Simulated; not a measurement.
## Response of TiPt to small distortions

```xyz
2
Lattice="3.1920 0.0000 0.0000 0.0000 3.1920 0.0000 0.0000 0.0000 3.1920" Properties=species:S:1:pos:R:3 pbc="T T T"
Ti    1.5960    1.5960    1.5960
Pt    0.0000    0.0000    0.0000
```

Atoms are numbered in the order listed.

The geometry is COD entry 1523470, unchecked; take it as a test cell.

No spin–orbit coupling, which matters for the heavy atoms here.

Theory: DFT, PBEsol, all-electron LAPW, scalar-relativistic.

Settings: a Γ-centred 10×10×10 k mesh, Fermi–Dirac smearing of 0.05 eV, basis error target 0.5 meV/atom, no spin polarisation.

The unchanged cell is at -8.78 GPa.

In a metal, stresses and small energies carry noise from the k mesh.

x, y and z are the Cartesian axes of the cell as listed; fractional coordinates follow a strain, and an engineering shear is twice the off-diagonal strain component.

Task: One change gave: energy change under 1 meV/atom; stress change (xx, yy, zz, yz, xz, xy) 0.04, 0.04, 0.04, 0.49, 0.49, 0.49 GPa, compression positive. Which change was it?
A. equal xy, yz and zx engineering shear strains of +1 %
B. equal xy, yz and zx engineering shear strains of +2 %
C. equal xy, yz and zx engineering shear strains of -2 %
D. equal xy, yz and zx engineering shear strains of -1 %

Result: D. For equal xy, yz and zx engineering shear strains of -2 %: energy change +3 meV/atom; stress change (xx, yy, zz, yz, xz, xy) 0.17, 0.17, 0.17, 1.03, 1.03, 1.03 GPa, compression positive. For equal xy, yz and zx engineering shear strains of +1 %: energy change under 1 meV/atom; stress change (xx, yy, zz, yz, xz, xy) 0.04, 0.04, 0.04, -0.44, -0.44, -0.44 GPa, compression positive. For equal xy, yz and zx engineering shear strains of +2 %: energy change +2 meV/atom; stress change (xx, yy, zz, yz, xz, xy) 0.16, 0.16, 0.16, -0.86, -0.86, -0.86 GPa, compression positive.

Run times: 5 timed runs behind this (inputs of 2 atoms) needed 34 to 47 s of wall time each (median 44 s), on one thread of Arm Neoverse V2. Launch command: `dft run input.yaml --threads 1 --pin off --max-ram 3072MiB --backend cpu --events-out ev --progress --plain --runs-dir out`. The hosts were shared, so the times are rough. The program was a development build.
